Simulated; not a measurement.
Crystal: TiNi.

```
CELL_PARAMETERS angstrom
2.79989 0.00000 0.00000
-0.00131 4.17109 0.00000
-0.45186 -0.00906 4.64906
ATOMIC_POSITIONS crystal
Ni 0.02096 0.24946 0.17805
Ni 0.97904 0.75054 0.82195
Ti 0.56461 0.74955 0.28832
Ti 0.43539 0.25045 0.71168
```

The cell is a database's computed one.

| Quantity | Value |
| --- | --- |
| Program | unnamed code |
| Task | single point |
| Functional | PBEsol |
| Potentials or basis | all-electron LAPW, scalar-relativistic |
| Cutoff | 294 eV (chosen from the basis error) |
| Basis error allowed | 0.001 eV/atom |
| k mesh | 10 × 7 × 6 |
| Occupations | fermi-dirac, width 0.05 eV |
| Spin | collinear spin, ferromagnetic start |
| Starting moments | [1.0, 1.0, 1.0, 1.0] μB |

On this cell: pressure -6.5 GPa; largest force 0.257 eV/Å; net moment 0.00 μB per cell; band gap on the k mesh none (metal or under the smearing width).

The same run follows on a disturbed copy (atoms moved at random, drawn with an rms of 0.05 Å):

```
Ni Ti
1.0
     2.79989    0.00000    0.00000
    -0.00131    4.17109    0.00000
    -0.45186   -0.00906    4.64906
Ni Ti
2 2
Direct
  0.03204 0.24709 0.17730
  0.98556 0.74437 0.81839
  0.58363 0.75016 0.28868
  0.43451 0.24045 0.71939
```

Task: What does the disturbed cell give?

Result: The energy (extrapolated to zero smearing) moves by +0.8 meV/atom; pressure -6.0 GPa; largest force 0.296 eV/Å; net moment 0.00 μB per cell; band gap on the k mesh none (metal or under the smearing width).

Forces on the atoms (eV/Å):
```
Ni   0.062  0.020 -0.098
Ni  -0.068 -0.036  0.286
Ti  -0.088 -0.153 -0.147
Ti   0.095  0.169 -0.041
```

Stress tensor (GPa, compression positive):
```
-4.99  0.05 -0.97
 0.05 -6.45  0.10
-0.97  0.10 -6.57
```

Caveats: the starting moments weren't kept.

The runs don't all hold the same shells in valence.

Cost: of two timed runs behind this (PBEsol single point; inputs of 4 atoms), the shorter needed 1.7 min of wall time and the longer 4.8 min, on 4 threads of Arm Neoverse V1. Launch command: `dft run input.yaml --threads 4 --pin off --max-ram 12288MiB --backend cpu --events-out ev --progress --plain --runs-dir out`. The hosts were shared, so the times are rough. The program was a development build.
